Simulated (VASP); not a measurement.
NbAl3:

```
Nb Al
1.0
    -1.91698    1.91698    4.29245
     1.91698   -1.91698    4.29245
     1.91698    1.91698   -4.29245
Nb Al
1 3
Direct
  0.00000 0.00000 0.00000
  0.25000 0.75000 0.50000
  0.75000 0.25000 0.50000
  0.50000 0.50000 0.00000
```

The cell comes from a database or a generator and needn't be the stable form of this composition.

| Property | Result |
| --- | --- |
| Program | VASP 6.6.1 |
| Task | relaxation of cell and atoms |
| Functional | LDA |
| Potentials or basis | VASP PAW LDA potentials, release 64 (Nb_sv, Al) |
| Cutoff | 600 eV |
| k mesh | 8 × 8 × 8 |
| Occupations | fermi-dirac, width 0.05 eV |
| Spin | no spin polarisation |

At the start: pressure -3.9 GPa; volume 15.77 Å³/atom.

Task: Where does the relaxation end?

Result: Over 3 steps the energy falls by 5.8 meV/atom and the volume is 15.31 Å³/atom (-2.9 %); space group I4/mmm (No. 139, to 0.05 Å).

Step by step:
| step | energy change (eV) | largest force (eV/Å) | pressure (GPa) | volume (Å³) |
| --- | --- | --- | --- | --- |
| 1 | 0.0000 | 0.0000 | -3.94 | 63.10 |
| 2 | -0.0035 | 0.0000 | 3.97 | 59.62 |
| 3 | -0.0234 | 0.0000 | -0.02 | 61.25 |

Final structure:
```xyz
4
Lattice="-1.8970 1.8970 4.2557 1.8970 -1.8970 4.2557 1.8970 1.8970 -4.2557" Properties=species:S:1:pos:R:3 pbc="T T T"
Nb    0.0000    0.0000    0.0000
Al    1.8970    0.0000    2.1278
Al    0.0000    1.8970    2.1278
Al    0.0000    0.0000    4.2557
```

Timing: the LDA cell relaxation behind this (4 atoms in its input) took 4 min of wall time on 2 MPI ranks of Intel Xeon Platinum 8488C (Sapphire Rapids). The command was `mpirun -np 2 vasp_std > vasp.out`. The host was shared with other jobs.
